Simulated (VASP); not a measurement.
Crystal: YbMn2Sb2.

```xyz
5
Lattice="4.5220 0.0000 0.0000 -2.2610 3.9162 0.0000 0.0000 0.0000 7.4390" Properties=species:S:1:pos:R:3 pbc="T T T"
Yb    0.0000    0.0000    0.0000
Sb    2.2610    1.3054    5.5049
Sb    0.0000    2.6108    1.9341
Mn    2.2610    1.3054    2.8268
Mn    0.0000    2.6108    4.6122
```

Base run:

* Program: VASP 6.6.1
* Functional: PBEsol
* Potentials or basis: VASP PAW PBE potentials, release 64 (Yb, Sb, Mn_pv)
* Cutoff: 520 eV
* k mesh: 5 × 5 × 3
* Occupations: fermi-dirac, width 0.05 eV
* Spin: collinear spin, ferromagnetic start
* Starting moments: [2.5, 0.0, 0.0, 5.5, 5.5] μB

Its results: band gap on the k mesh none (metal or under the smearing width); pressure -4.5 GPa; net moment 8.30 μB per cell; site moments Yb +0.01; Sb -0.04; Mn +3.83 μB; largest force 0.361 eV/Å.

**Question.** The run is repeated on the same cell with these changes: spin from collinear spin, ferromagnetic start to collinear spin, ferrimagnetic start; moments at the start from [2.5, 0.0, 0.0, 5.5, 5.5] to [1.0, 0.0, 0.0, -2.0, 4.0]. What comes out?

**Answer.** Band gap on the k mesh none (metal or under the smearing width); pressure -5.2 GPa; net moment 0.00 μB per cell; site moments Yb -0.00; Sb -0.01, +0.01; Mn -3.83, +3.83 μB; largest force 0.091 eV/Å.

Caveats: the PAW data sets were made with another functional, which shifts forces and pressure a little; spin-orbit coupling is left out, which moves the levels of the heavy elements; without U or exact exchange the f levels are misplaced, which can shift volumes.

Of two timed runs behind this (PBEsol single point; inputs of 5 atoms), the shorter took 9.6 min of wall time and the longer 11 min, on one MPI rank of AMD EPYC 7R43 (Zen 3). Launch command: `mpirun -np 1 vasp_std > vasp.out`. The hosts were shared with other jobs, which can slow a run.
